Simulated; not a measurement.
## RbH: strain and displacement

```xyz
2
Lattice="0.0000 3.0185 3.0185 3.0185 0.0000 3.0185 3.0185 3.0185 0.0000" Properties=species:S:1:pos:R:3 pbc="T T T"
Rb    0.0000    0.0000    0.0000
H     3.0185    3.0185    3.0185
```

Atoms are numbered in the order listed.

The cell is COD entry 9008709, as deposited and not checked against the literature; nothing was relaxed.

Method: DFT, PBEsol, all-electron PAW with datasets made for the crystal, scalar-relativistic.

Numerical set-up: a Γ-centred 9×9×9 k mesh, Fermi–Dirac smearing of 0.01 eV, cutoff 200 eV (chosen by the program for this cell), no spin polarisation.

The unchanged cell is at -0.62 GPa.

Semilocal functionals give too small gaps.

x, y and z are the Cartesian axes of the cell as listed; fractional coordinates follow a strain, and an engineering shear is twice the off-diagonal strain component.

Vzz stands for the principal value of largest size of the field-gradient tensor, whatever its axis.

No spin–orbit coupling: at heavy atoms the gradients can be off by tens of per cent for that reason.

One change gave: energy change under 1 meV/atom; stress change (xx, yy, zz, yz, xz, xy) 0.00, 0.00, 0.00, -0.08, -0.08, -0.08 GPa, compression positive; Vzz in 10²¹ V/m²: Rb1 0 → -0.36 (η = 0.00), H2 0 → 0 (under 0.004); gap on the k mesh 2.92 → 2.88 eV. Which change was it?
A. equal xy, yz and zx engineering shear strains of +2 %
B. equal xy, yz and zx engineering shear strains of +1 %
C. equal xy, yz and zx engineering shear strains of -1 %
D. equal xy, yz and zx engineering shear strains of -2 %

B. For equal xy, yz and zx engineering shear strains of -2 %: energy change under 1 meV/atom; stress change (xx, yy, zz, yz, xz, xy) 0.00, 0.00, 0.00, 0.15, 0.15, 0.15 GPa, compression positive; Vzz in 10²¹ V/m²: Rb1 0 → 0.70 (η = 0.00), H2 0 → 0.00 (η = 0.00); gap on the k mesh 2.92 → 2.86 eV. For equal xy, yz and zx engineering shear strains of -1 %: energy change under 1 meV/atom; stress change (xx, yy, zz, yz, xz, xy) 0.00, 0.00, 0.00, 0.08, 0.08, 0.08 GPa, compression positive; Vzz in 10²¹ V/m²: Rb1 0 → 0.36 (η = 0.00), H2 0 → 0 (under 0.004); gap on the k mesh 2.92 → 2.89 eV. For equal xy, yz and zx engineering shear strains of +2 %: energy change under 1 meV/atom; stress change (xx, yy, zz, yz, xz, xy) 0.00, 0.00, 0.00, -0.16, -0.16, -0.16 GPa, compression positive; Vzz in 10²¹ V/m²: Rb1 0 → -0.73 (η = 0.00), H2 0 → 0.00 (η = 0.00); gap on the k mesh 2.92 → 2.84 eV.

Run times: 5 timed runs behind this (inputs of 2 atoms) took 5.5 to 7.3 s of wall time each (median 6.7 s), on one thread of Arm Neoverse V1 or Intel Xeon Platinum 8488C (Sapphire Rapids). Launch command: `dft run input.yaml --threads 1 --pin off --max-ram 3072MiB --backend cpu --events-out ev --progress --plain --runs-dir out`. The hosts were shared, so the times are rough. The program was a development build.
